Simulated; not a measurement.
Calculated O-17 NMR of the central transition for SnSO₄

Cell: a computed structure from the Materials Project (it need not be an observed phase), taken as it stands.

Space group Pnma (No. 62); a = 8.8757, b = 5.3579, c = 7.1782 Å.

| site | Wyckoff | site symmetry | x | y | z |
| --- | --- | --- | --- | --- | --- |
| Sn | 4c | .m. | 0.2859 | 0.7500 | 0.7202 |
| S | 4c | .m. | 0.9197 | 0.7500 | 0.3242 |
| O9 | 4c | .m. | 0.0709 | 0.7500 | 0.4004 |
| O13 | 4c | .m. | 0.7997 | 0.7500 | 0.4696 |
| O17 | 8d | 1 | 0.8957 | 0.9756 | 0.2065 |

One atom of each set is listed.

Computed with an electronic-structure code: DFT, r2SCAN, plane waves and PAW, scalar-relativistic, 500 eV cutoff, Γ-centred 3×4×3 k-points, Fermi–Dirac smearing 0.02 eV.

O-17 has I = 5/2 and Q = -25.58 mb (Pyykkö 2018); at 9.4 T its Larmor frequency is ν₀ = 54.3 MHz. Only the quadrupole interaction is simulated: positions count from each site's isotropic chemical shift, and shift anisotropy, dipolar and J coupling are left out.

Problem. What does the O-17 spectrum (static powder) show for each site?

Solution. 

```
site                                                     first shell  C_Q (MHz)     η  P_Q (MHz)  δ_QIS (ppm)  breadth (kHz)
  O9                         1 S at 1.45 Å; also 3 Sn at 2.99–3.24 Å      -7.90  0.09       7.91         -127           38.7
 O13  1 S at 1.49 Å, 1 Sn at 2.23 Å, angle 138°; also 2 Sn at 3.10 Å      -8.73  0.19       8.78         -157           51.2
 O17  1 S at 1.49 Å, 1 Sn at 2.24 Å, angle 120°; also 1 Sn at 3.19 Å      -8.35  0.28       8.46         -146           50.3
```

δ_QIS = −(ν_Q²/30ν₀²)[I(I+1) − 3/4](1 + η²/3) × 10⁶ ppm with ν_Q = 3|C_Q|/[2I(2I−1)]; it falls as 1/B₀² in ppm, and the breadth as 1/B₀ in kHz.

At O13 and O17 V_zz points along the shorter of its two bonds, to S (within 8°) in each case. At O9 V_zz points along its bond to S (within 1°).

The largest force is 0.3 eV/Å, so the atoms aren't at the calculated equilibrium and relaxing them would move these values. Without spin–orbit coupling (the program notes it for Sn) the gradients can shift by some per cent, and by up to a factor of two, as the program warns.

Cost: a run of the calculation behind this (24 atoms in its input) took 2.1 min (wall time) on one thread of Arm Neoverse V1. The command was `dft run input.yaml --threads 1 --pin off --max-ram 2560MiB --backend cpu --events-out ev --progress --plain --runs-dir out`. The host was shared, and the program was a development build.
